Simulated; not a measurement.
Runs of the program on TiAl3. Symmetry: I4/mmm, No. 139, tetragonal system. The conventional cell has a = 3.822 Å, b = 3.822 Å, c = 8.561 Å, α = 90.00°, β = 90.00°, γ = 90.00°. Ti (site symmetry 4/mmm) is surrounded by 12 Al at 2.70 to 2.87 Å. Around Al (site symmetry -4m2) lie 8 Al at 2.70 to 2.87 Å and 4 Ti at 2.87 Å. Al (site symmetry 4/mmm) has 4 Ti at 2.70 Å and 8 Al at 2.87 Å as nearest neighbours. The cell comes from a database or a generator and needn't be the stable form of this composition.

```csv
task,level,cutoff (eV),basis error allowed,V0 of scaled cells (Å³/atom),B0 (GPa)
equation of state,LDA,-,0.002 eV/atom,15.14,(a)
equation of state,r2SCAN,-,0.002 eV/atom,(c),115
equation of state,PBE,-,0.001 eV/atom,15.93,106
equation of state,PBEsol,-,0.002 eV/atom,(b),111
```

Alike in all rows: potentials or basis all-electron LAPW, scalar-relativistic; no spin polarisation; cell as given; k mesh 10 × 10 × 10; smearing fermi-dirac 0.05 eV.

**Question.** Estimate the missing entries.

**Answer.** (a) 117; (b) 15.56; (c) 15.65.

Caveats: the cell was scaled at fixed shape and fractional positions, which overstates the stiffness of a crystal with free parameters, most of all of layers and chains.

Not every run made on this cell is shown here.

Wall-clock times with 4 atoms in the input: PBE equation of state, 1.8 min; PBEsol equation of state, 5.4 min; LDA equation of state, 5.4 min; r2SCAN equation of state, 6.3 min. They ran on 2 threads of Arm Neoverse V2 or Intel Xeon at 2.5 GHz (Skylake/Cascade Lake). The times give a sense of scale, and aren't a controlled comparison. The hosts were shared with other jobs. The program was a development build.
